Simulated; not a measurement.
# SrGaGeH: what changed settings do

All trials start from this input:

```yaml
crystal:
  lattice:
    - [4.2221017938, 0.0, 0.0]
    - [-2.1110508969, 3.6564474108, 0.0]
    - [0.0, 0.0, 4.9691]
  atoms:
    - { symbol: Sr, position: [0.0, 0.0, 0.0] }
    - { symbol: Ga, position: [0.6666666667, 0.3333333333, 0.5585] }
    - { symbol: Ge, position: [0.3333333333, 0.6666666667, 0.4402] }
    - { symbol: H, position: [0.6666666667, 0.3333333333, 0.9056] }
basis:
  ecutwfc: 420
kpoints:
  mp_grid: { grid: [6, 6, 4] }
hamiltonian:
  xc: pbe
scf:
  occupations: { method: gaussian, width: 0.1 }
output:
  forces: true
  stress: true
  eigenvalues: true
```

Command:

```bash
dft run input.yaml --threads 1 --pin off --max-ram 1331MiB --backend cpu --events-out ev --progress --plain --runs-dir out
```

The run converges in 7 SCF iterations on 24 irreducible k-points: pressure 1.34 GPa, largest force 0.174 eV/Å, gap on the sampled k-points 0.51 eV.

Settings here are deliberately varied, not converged. Each trial's input is given as a difference from the reference's; energies are extrapolated to zero smearing where there is one, and pressure is positive in compression. Charged cells sit in a uniform background, and their pressures hang on that convention.

Trial 1:

```diff
+total_charge: -0.5
 basis:
-  ecutwfc: 420
+  ecutwfc: 310
 scf:
+  lower_state_search: "off"
```

How does this run end?

The run converges in 8 SCF iterations on 24 irreducible k-points: pressure -2.04 GPa (with the neutralising background of the charged cell), largest force 0.599 eV/Å, no gap. It warns that the cutoff lies under the recommended one, 420 eV for these potentials.

Trial 2:

```diff
 crystal:
   atoms:
-    - { symbol: Ga, position: [0.6666666667, 0.3333333333, 0.5585] }
+    - { symbol: Ga, position: [0.6666666667, 0.3333333333, 0.5585], spin: 4.0 }
 basis:
-  ecutwfc: 420
+  ecutwfc: 320
 scf:
+  lower_state_search: "off"
 output:
+  populations: true
+magnetization:
+  spin_polarized: true
```

How does this run end?

The run converges in 15 SCF iterations on 24 irreducible k-points: energy 25.7 meV per atom above the reference, pressure 1.43 GPa, largest force 0.180 eV/Å, gap on the sampled k-points 0.51 eV, cell moment 0.00 μB. It warns that the cutoff lies under the recommended one, 420 eV for these potentials; that the starting moments were lost.

Trial 3:

```diff
 crystal:
   atoms:
-    - { symbol: Sr, position: [0.0, 0.0, 0.0] }
+    - { symbol: Sr, position: [0.0, 0.0] }
 scf:
+  max_iter: 81
```

What happens?

The program refuses the input:

```text
Error: YAML parse error: error: line 7 column 21: invalid length 2, expected an array of length 3
```

Trial 4:

```diff
 kpoints:
-  mp_grid: { grid: [6, 6, 4] }
+  mp_grid: { kspacing: 1.4 }
 hamiltonian:
-  xc: pbe
+  xc: revpbe
 scf:
+  n_extra_bands: 2000
+  mixing: { ndim: 6 }
+  initial_density: { chi_scale: 0, normalization: atom }
+  convergence: { dr2_threshold: "1e-10 eV" }
+  max_iter: 98
+accuracy: high
```

What does the program give?

The program refuses the input:

```text
Error: inconsistent input (scf.n_extra_bands, basis.ecutwfc, kpoints): n_bands = 2019 exceeds the smallest per-k basis n_pw = 1475 (k-point 0, counted from 0 among those solved) — raise basis.ecutwfc or lower scf.n_extra_bands
```

Next try, with these keys changed back:

```diff
 scf:
-  n_extra_bands: 2000
```

The run converges in 13 SCF iterations on 2 irreducible k-points: pressure 4.52 GPa, largest force 1.016 eV/Å, gap on the sampled k-points 1.15 eV. Forces of revPBE on these PAW sets can be off by 10 %.

Trial 5:

```diff
 hamiltonian:
-  xc: pbe
+  xc: lda
 scf:
-  occupations: { method: gaussian, width: 0.1 }
+  occupations: { method: gaussian, width: "0.005 Ry" }
```

What happens?

The run converges in 7 SCF iterations on 24 irreducible k-points: pressure -3.35 GPa, largest force 0.094 eV/Å, gap on the sampled k-points 0.26 eV.

Trial 6:

```diff
 kpoints:
-  mp_grid: { grid: [6, 6, 4] }
+  mp_grid: { grid: [7, 1, 2] }
 scf:
-  occupations: { method: gaussian, width: 0.1 }
+  occupations: { method: fermi_dirac, width: "300 K" }
+  mixing: { ndim: 12, preconditioner: kerker_dos, q_tf: 1.2 }
+  initial_density: { chi_scale: 0, normalization: atom }
+  max_iter: 83
```

What does the program give?

The run converges in 8 SCF iterations on 8 irreducible k-points: energy 692 meV per atom above the reference, pressure 5.60 GPa, largest force 0.678 eV/Å, gap on the sampled k-points 0.46 eV. It warns that the mesh lowers the symmetry.

Trial 7:

```diff
-basis:
-  ecutwfc: 420
+basis: {}
 hamiltonian:
+  pseudopotentials: { kind: nc }
```

How does this run end?

The run converges in 8 SCF iterations on 24 irreducible k-points: at 1088 eV, the cutoff that these potentials take when none is typed, pressure 1.40 GPa, largest force 0.182 eV/Å, gap on the sampled k-points 0.51 eV.

Trial 8:

```diff
 basis:
+  ecutrho_ratio: 5
 kpoints:
-  mp_grid: { grid: [6, 6, 4] }
+  mp_grid: { grid: [3, 3, 1] }
```

How does this run end?

The run converges in 8 SCF iterations on 3 irreducible k-points: energy 316 meV per atom above the reference, pressure 2.33 GPa, largest force 0.345 eV/Å, gap on the sampled k-points 1.28 eV.

Trial 9:

```diff
 basis:
+  ecutrho_ratio: 2
 kpoints:
-  mp_grid: { grid: [6, 6, 4] }
+  mp_grid: { grid: [3, 3, 1], shift: [0, 0, 0.5] }
 hamiltonian:
-  xc: pbe
+  xc: blyp
 scf:
-  occupations: { method: gaussian, width: 0.1 }
+  occupations: { method: fixed }
+  max_iter: 300
```

How does this run end?

The run converges in 8 SCF iterations on 3 irreducible k-points: pressure 3.57 GPa, largest force 0.194 eV/Å, gap on the sampled k-points 0.38 eV. It warns that the density cutoff lies under the recommended one. Forces of BLYP on these PAW sets can be off by 10 %.

Trial 10 (one atom moved):

```diff
 crystal:
   atoms:
-    - { symbol: Ga, position: [0.6666666667, 0.3333333333, 0.5585] }
+    - { symbol: Ga, position: [0.6666666667, 0.3333333333, 0.5685621843] }
 basis:
+  ecutrho_ratio: 3
 kpoints:
-  mp_grid: { grid: [6, 6, 4] }
+  mp_grid: { grid: [3, 3, 2] }
 hamiltonian:
+  dispersion: d3bj
 scf:
+  mixing: { beta: 0.03, ndim: 6 }
+  max_iter: 74
```

What does the program give?

The run converges in 10 SCF iterations on 6 irreducible k-points: pressure -0.61 GPa, largest force 0.468 eV/Å, gap on the sampled k-points 0.55 eV. It warns that the density cutoff lies under the recommended one.

Wall times with 4 atoms in the input, where recorded: BLYP single point, 2 s; revPBE single point, 3.1 s; PBE+D3(BJ) single point, 3.6 s; LDA single point, 7.8 s; PBE single point (6 runs), 3.2 to 22 s each. They ran on one thread (processor not recorded). Each time covers all that its run computed. The program was a development build.
